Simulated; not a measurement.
**Calculated ¹¹⁹Sn Mössbauer parameters for Sr2SnO4**

Cell: a computed structure from the Materials Project (it need not be an observed phase).

Space group Cmce (No. 64); a = 5.7240, b = 12.5671, c = 5.8137 Å.

| site | Wyckoff | site symmetry | x | y | z |
| --- | --- | --- | --- | --- | --- |
| Sr | 8f | m.. | 0.5000 | 0.6469 | 0.5122 |
| Sn | 4a | 2/m.. | 0.5000 | 0.0000 | 0.5000 |
| O7 | 8f | m.. | 0.5000 | 0.8373 | 0.4529 |
| O11 | 8e | .2. | 0.2500 | 0.9831 | 0.7500 |

One atom of each set is listed; the run and its k-mesh use a cell of 14 atoms with edges of 6.90, 6.90, 5.81 Å.

The numbers come from a DFT calculation (PBE, plane waves and PAW, scalar-relativistic, 420 eV cutoff, Γ-centred 4×4×4 k-points, Fermi–Dirac smearing 0.02 eV).

Isomer shifts (against SnO₂) follow from the electron density at the nucleus, δ = α(ρ − ρ₀), with α = 0.099 mm s⁻¹ a₀³ and ρ₀ = 183191.44 a₀⁻³ from a line fitted to 8 measured compounds at this level of theory (rms miss 0.12 mm/s). ΔE_Q = ½eQV_zz(1 + η²/3)^½ with Q = -0.132 b for the 23.9 keV state.

Problem. Where do the absorption lines lie?

Solution. Sn (2 atoms a cell): δ = 0.05, |ΔE_Q| = 0.60 mm/s, a doublet at -0.24 and 0.35 mm/s.

The largest force is 0.3 eV/Å, so the atoms aren't at the calculated equilibrium and relaxing them would move these values. Without spin–orbit coupling (the program notes it for Sn) the gradients can shift by some per cent, and by up to a factor of two, as the program warns.

Hardware: 1 thread of Arm Neoverse V2 (aarch64; 8 cores open to the job, memory cap 2.5 GiB, no GPU), a shared host with a load of 0.6 a core. Wall time 25 s, CPU time 25 s, peak memory 0.61 GiB.
